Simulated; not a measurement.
## Run, RhS2

input.yaml

```yaml
crystal:
  lattice:
    - [5.550755, 0.0, 0.0]
    - [0.0, 5.550755, 0.0]
    - [0.0, 0.0, 5.550755]
  atoms:
    - { symbol: Rh, position: [0.0, 0.0, 0.0] }
    - { symbol: Rh, position: [0.5, 0.0, 0.5] }
    - { symbol: Rh, position: [0.5, 0.5, 0.0] }
    - { symbol: Rh, position: [0.0, 0.5, 0.5] }
    - { symbol: S, position: [0.384, 0.384, 0.384] }
    - { symbol: S, position: [0.116, 0.616, 0.884] }
    - { symbol: S, position: [0.884, 0.116, 0.616] }
    - { symbol: S, position: [0.616, 0.884, 0.116] }
    - { symbol: S, position: [0.616, 0.616, 0.616] }
    - { symbol: S, position: [0.884, 0.384, 0.116] }
    - { symbol: S, position: [0.116, 0.884, 0.384] }
    - { symbol: S, position: [0.384, 0.116, 0.884] }
  symmetry: { tolerance: 0.0003 }
kpoints:
  mp_grid: { grid: [6, 6, 6], shift: [0, 0, 0] }
  band_path:
    path:
      - [0.0, 0.0, 0.0]
      - [0.0, 0.5, 0.0]
      - [0.5, 0.5, 0.0]
      - [0.0, 0.0, 0.0]
      - [0.5, 0.5, 0.5]
      - [0.0, 0.5, 0.0]
      - [0.5, 0.5, 0.5]
      - [0.5, 0.5, 0.0]
      - [0.5, 0.0, 0.0]
    npoints: 8
magnetization:
  spin_polarized: false
scf:
  occupations: { method: fermi_dirac }
  lower_state_search: "off"
  max_iter: 200
hamiltonian:
  pseudopotentials: { kind: paw }
  xc: pbe
basis:
  ecutwfc: 420
  fft_grid_basis: typed
output:
  forces: true
  stress: true
  eigenvalues: true
  bader: true
  populations: true
  elf: true
  write_potential: true
  volumetric_format: npy
  dos:
    e_range: [-12, 8]
    de: 0.05
    projected: { site_lists: { Rh: [Rh], S: [S] } }
  write_density: true
checkpoint:
  read: saved_state
```

Command:

```sh
dft run input.yaml --threads 1 --pin off --max-ram 2560MiB --backend cpu --events-out ev --progress --plain --runs-dir out
```

The run starts from an earlier solution of this cell. 

Parts of the output:

```
Pseudopotentials: kind: paw
Pseudopotential: Rh, paw, valence charge 17, recommended cutoff 420 eV (normal), Rh.paw
Pseudopotential: S, paw, valence charge 6, recommended cutoff 420 eV (normal), S.paw
Functional definition: PBE
  exchange = pbe_x(kappa = kappa, mu = beta*pi^2/3)
  correlation = pbe_c(beta = beta)
Crystal: 12 atoms, lattice volume = 171.024 Å³
Basis set: ecut = 420 eV, 3407 PW (Γ), exchange–correlation on 80×80×80 points (8 copies of the dense FFT grid, shifted against one another)
Bands: 70, of which v1, the nominal top of the filled ones, is band 58 counted from 1 (57 counted from 0)
Symmetry: 24 space group operations
Space group: Pa-3 (ITA 205), of the structure as read, at distance tolerance 1.7e-3 Å
k-points: 24 of 216
Initial density: read from a saved state, or passed on in memory by an earlier SCF of this step, an earlier step, the calling program or the single point that the run made first
Functional: x = pbe(κ = 0.804, μ = 0.2195), c = pbe(β = 0.0667)
Free energy (F): -32831.8296 eV
Harris-Foulkes:  -32831.8296 eV  (|F-HF|=1.08e-9)
Internal energy: -32831.5541 eV  (E = F + TS)
E sigma→0 (E₀):  -32831.6918 eV
Entropy (-TS):   -0.2756 eV (-22.963 meV/atom)
Fermi energy:    15.5339 eV
--- Per-component energies (eV) ---
  E_band       = -564.7583
  E_kinetic    = 3184.6897
  E_local      = -9652.1965  (includes V_loc(G=0)·N_el)
  E_nonlocal   = 1648.3720
  E_hartree    = 3607.0457
  E_xc         = -1677.4155
  E_vxc        = -1832.2245  (∫ρ·V_xc dr)
  E_paw        = -19152.3430  (= ΣΔE_a)
  E_vpaw       = -1127.4926  (= ΣTr[D̂ρ^β])
  E_aug_tail   = 0.0034  (compensation charges beyond the density's cutoff)
  E_ewald      = -10789.7098
  E_smearing   = -0.2756  (= −TS)
--- Stress (GPa, compression-positive) ---
       18.1790       0.0000       0.0000
        0.0000      18.1790       0.0000
        0.0000       0.0000      18.1790
  P = ⅓ Tr σ = 18.1790 GPa (181.790 kbar)
--- Löwdin populations: 12 sites ---
  site symbol       q [e]
     0     Rh     16.7116
     1     Rh     16.7116
     2     Rh     16.7116
     3     Rh     16.7116
     4      S      5.9966
     5      S      5.9966
     6      S      5.9966
     7      S      5.9966
     8      S      5.9966
     9      S      5.9966
    10      S      5.9966
    11      S      5.9966
  spilling = 0.0102 (of n_electrons = 116.0000)
--- Bader charges: 12 sites ---
  site symbol  charge [e]  shift [e]
     0     Rh      0.4422     0.0110
     1     Rh      0.4422     0.0110
     2     Rh      0.4422     0.0110
     3     Rh      0.4422     0.0110
     4      S     -0.2211     0.0055
     5      S     -0.2211     0.0055
     6      S     -0.2211     0.0055
     7      S     -0.2211     0.0055
     8      S     -0.2212     0.0055
     9      S     -0.2212     0.0055
    10      S     -0.2212     0.0055
    11      S     -0.2211     0.0055
```

Absolute energies hang on the potentials; compare differences alone.

Origin: a database entry at a rescaled volume. Caveats: many states at the Fermi level without spin polarisation, so a magnetic state may lie lower; atoms or cell far from equilibrium.

Timing: the run behind this (12 atoms in its input) took 2 min of wall time on one thread (processor not recorded). The program was a development build.
